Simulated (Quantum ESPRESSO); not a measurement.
AlP under changes of volume

One of the cells (20.246 Å³/atom); the others are scaled copies at fixed shape and fractional positions:

```
P Al
1.0
     0.00000    2.72550    2.72550
     2.72550    0.00000    2.72550
     2.72550    2.72550    0.00000
P Al
1 1
Cartesian
  4.0882 4.0882 4.0882
  0.0000 0.0000 0.0000
```

- Program: Quantum ESPRESSO 7.5
- Functional: PBE
- Potentials or basis: SSSP 1.3 efficiency PBE
- Cutoff: 748 eV
- Density cutoff: 5987 eV
- k mesh: 8 × 8 × 8
- Occupations: fermi-dirac, width 0.05 eV
- Spin: no spin polarisation

```csv
volume (Å³/atom),energy over the lowest point (meV/atom),pressure (GPa),gap on the mesh (eV)
19.031,49.73,9.3,1.44
19.436,29.20,6.9,1.49
19.841,14.50,4.7,1.53
20.246,5.05,2.8,1.57
20.651,0.37,1.0,1.61
21.056,0.00,-0.7,1.65
21.461,?,?,?
```

Task: What does the run at 21.461 Å³/atom give?

Result: Energy over the lowest point 3.52 meV/atom; pressure -2.1 GPa; gap on the mesh 1.68 eV.

Worked out: A Birch-Murnaghan fit of order 3 (a polynomial in V^(-2/3)) to the other rows has its minimum at 20.89 Å³/atom with B0 = V·E''(V) = 83 GPa and B' = 4.1. It gives 3.54 meV/atom at 21.461 Å³/atom, against the run's 3.52, and -dE/dV = -2.1 GPa, against -2.1. A straight line through the other rows of the gap, of slope 2.05 eV per unit of ln V, extrapolates to 1.69 eV, against the run's 1.68.

Energies are extrapolated to zero smearing.

A mesh can miss the band edges.

Timing: 7 timed runs behind this (PBE single point; inputs of 2 atoms) needed 12 to 25 s of wall time each (median 16 s), on one thread of Intel Xeon 6975P-C (Granite Rapids). Launch command: `OMP_NUM_THREADS=1 pw.x -in pw.in > pw.out`. The hosts were shared with other jobs, which can slow a run.
